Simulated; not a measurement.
Spin-resolved density of states of CrBr₂ (C2/m)

```xyz
3
Lattice="3.7447 -1.8311 0.0000 3.7447 1.8311 0.0000 -0.7268 0.0000 6.4659" Properties=species:S:1:pos:R:3 pbc="T T T"
Cr    0.0000    0.0000    0.0000
Br    4.6669    0.0000    1.5080
Br    2.0956    0.0000    4.9579
```

The geometry is a structure from the Materials Project, held fixed and not relaxed.

Functional, mesh and filling: PBEsol, 10×10×5 k mesh, Fermi–Dirac smearing of 0.03 eV. LAPW is all-electron LAPW. Site moments are integrated in spheres about the atoms. Start moments (μB): Cr1 3. DFT+U (Dudarev's form): U = 6.0 eV on Cr d.

Question: Give the density of states by spin, smoothed by a Gaussian of 0.15 eV.

Answer: 
```json
{"E − E_F (eV)": "-7.00", "majority (states/eV/cell)": "0.00", "minority (states/eV/cell)": "0.00"}
{"E − E_F (eV)": "-6.60", "majority (states/eV/cell)": "0.00", "minority (states/eV/cell)": "0.00"}
{"E − E_F (eV)": "-6.20", "majority (states/eV/cell)": "0.45", "minority (states/eV/cell)": "0.00"}
{"E − E_F (eV)": "-5.80", "majority (states/eV/cell)": "1.60", "minority (states/eV/cell)": "0.00"}
{"E − E_F (eV)": "-5.40", "majority (states/eV/cell)": "0.88", "minority (states/eV/cell)": "0.00"}
{"E − E_F (eV)": "-5.00", "majority (states/eV/cell)": "2.53", "minority (states/eV/cell)": "0.06"}
{"E − E_F (eV)": "-4.60", "majority (states/eV/cell)": "2.85", "minority (states/eV/cell)": "1.08"}
{"E − E_F (eV)": "-4.20", "majority (states/eV/cell)": "2.06", "minority (states/eV/cell)": "2.02"}
{"E − E_F (eV)": "-3.80", "majority (states/eV/cell)": "1.73", "minority (states/eV/cell)": "1.42"}
{"E − E_F (eV)": "-3.40", "majority (states/eV/cell)": "2.85", "minority (states/eV/cell)": "1.54"}
{"E − E_F (eV)": "-3.00", "majority (states/eV/cell)": "2.03", "minority (states/eV/cell)": "1.62"}
{"E − E_F (eV)": "-2.60", "majority (states/eV/cell)": "2.22", "minority (states/eV/cell)": "3.57"}
{"E − E_F (eV)": "-2.20", "majority (states/eV/cell)": "2.07", "minority (states/eV/cell)": "3.24"}
{"E − E_F (eV)": "-1.80", "majority (states/eV/cell)": "1.30", "minority (states/eV/cell)": "0.51"}
{"E − E_F (eV)": "-1.40", "majority (states/eV/cell)": "2.08", "minority (states/eV/cell)": "0.00"}
{"E − E_F (eV)": "-1.00", "majority (states/eV/cell)": "0.29", "minority (states/eV/cell)": "0.00"}
{"E − E_F (eV)": "-0.60", "majority (states/eV/cell)": "0.00", "minority (states/eV/cell)": "0.00"}
{"E − E_F (eV)": "-0.20", "majority (states/eV/cell)": "0.00", "minority (states/eV/cell)": "0.00"}
{"E − E_F (eV)": "0.20", "majority (states/eV/cell)": "0.00", "minority (states/eV/cell)": "0.00"}
{"E − E_F (eV)": "0.60", "majority (states/eV/cell)": "0.00", "minority (states/eV/cell)": "0.00"}
{"E − E_F (eV)": "1.00", "majority (states/eV/cell)": "0.34", "minority (states/eV/cell)": "0.00"}
{"E − E_F (eV)": "1.40", "majority (states/eV/cell)": "1.96", "minority (states/eV/cell)": "0.00"}
{"E − E_F (eV)": "1.80", "majority (states/eV/cell)": "0.21", "minority (states/eV/cell)": "0.00"}
{"E − E_F (eV)": "2.20", "majority (states/eV/cell)": "0.00", "minority (states/eV/cell)": "0.00"}
{"E − E_F (eV)": "2.60", "majority (states/eV/cell)": "0.00", "minority (states/eV/cell)": "0.00"}
{"E − E_F (eV)": "3.00", "majority (states/eV/cell)": "0.02", "minority (states/eV/cell)": "0.01"}
{"E − E_F (eV)": "3.40", "majority (states/eV/cell)": "0.06", "minority (states/eV/cell)": "0.08"}
{"E − E_F (eV)": "3.80", "majority (states/eV/cell)": "0.13", "minority (states/eV/cell)": "0.46"}
{"E − E_F (eV)": "4.20", "majority (states/eV/cell)": "0.64", "minority (states/eV/cell)": "2.41"}
```
Site moments (μB): Cr1 3.82, Br2 -0.08, Br3 -0.08. Cell moment 4.00 μB.

Löwdin populations of d and f shells (filled inner shells left out):

```json
{"shell": "Cr1 3d", "up": "4.31", "down": "0.27"}
```

None of this fixes the real material's magnetic order: only patterns that fit the cell were computed, without spin fluctuations and on one mesh and smearing, with a functional that can overstate moments.

Timing: the run behind this (3 atoms in its input) took 4.4 min on 2 threads of Arm Neoverse V2, with a peak memory of 2.4 GiB. Command: `dft run input.yaml --threads 2 --pin off --max-ram 6144MiB --backend cpu --events-out ev --progress --plain --runs-dir out`. The host was shared with other jobs. The program was a development build.
